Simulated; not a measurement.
Crystal: SnSeS.

```
CELL_PARAMETERS angstrom
3.76020 0.00000 0.00000
-1.88010 3.25643 0.00000
0.00000 0.00000 6.36403
ATOMIC_POSITIONS crystal
Sn 0.33333 0.66667 0.00765
Se 0.00000 0.00000 0.75771
S 0.66667 0.33333 0.23464
```

The cell comes from a database or a generator and needn't be the stable form of this composition.

Base run:

| Item | Value |
| --- | --- |
| Program | unnamed code |
| Functional | PBEsol |
| Potentials or basis | built-in PAW |
| Cutoff | 420 eV |
| Density cutoff | 1680 eV |
| k mesh | 8 × 8 × 4 |
| Occupations | fermi-dirac, width 0.05 eV |
| Spin | no spin polarisation |

Its results: band gap on the k mesh 0.93 eV, indirect (least direct gap 1.32 eV); pressure -0.7 GPa; largest force 0.051 eV/Å.

Task: The run is repeated on the same cell with these changes: spin from no spin polarisation to spin-orbit coupling, no magnetisation; potential files from those of the base run to others of the same set. What comes out?

Result: Band gap on the k mesh 0.80 eV, indirect (least direct gap 1.19 eV); pressure -0.7 GPa; largest force 0.048 eV/Å.

Spin-orbit coupling splits the band edges, which narrows the gap.

Caveats: this functional lacks dispersion, which binds the layers, so the pressure and a relaxed spacing across them are unreliable; the PAW data sets come from PBE, with cores solved anew for the run's functional, which leaves a small shift of forces and pressure; spin-orbit coupling is left out, which moves the levels of the heavy elements (some runs).

Not every run made on this cell is shown here.

Wall times with 3 atoms in the input: PBEsol band structure, 16 s on one thread of Intel Xeon at 2.3 GHz; PBEsol band structure with spin-orbit coupling, 47 s on 2 threads of AMD EPYC 7R43 (Zen 3). Launch command of the longer: `dft run input.yaml --threads 2 --pin off --max-ram 5632MiB --backend cpu --events-out ev --progress --plain --runs-dir out`. This isn't a like-for-like benchmark. The hosts were shared, so the times are rough. The program was a development build.
